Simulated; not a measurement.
Input and command of a plane-wave DFT calculation:

```yaml
crystal:
  lattice:
    - [3.0705815636, 0.0, 0.0]
    - [0.0, 3.0705815636, 0.0]
    - [0.0, 0.0, 3.0705815636]
  atoms:
    - { symbol: In, position: [0.5, 0.5, 0.5] }
    - { symbol: Rh, position: [0.0, 0.0, 0.0] }
basis:
  ecutwfc: 500
kpoints:
  mp_grid: { grid: [14, 14, 14] }
hamiltonian:
  xc: r2scan
scf:
  occupations: { method: gaussian, width: 0.1 }
output:
  forces: true
  stress: true
  eigenvalues: true
  write_density: true
  write_potential: true
  elf: true
  volumetric_format: npy
```

```bash
dft run input.yaml --threads 1 --pin off --max-ram 2560MiB --backend cpu --events-out ev --progress --plain --runs-dir out
```

Processor: Arm Neoverse V1, 1 thread, on a host shared with other jobs.

**Question.** Estimate time, memory and problem size.

**Answer.** About 12 s on 1 thread of Arm Neoverse V1 (shared host), peak memory 0.42 GiB. It solves 19 bands at 120 k points (the mesh reduced by symmetry) with about 739 plane waves, in 8 SCF iterations.
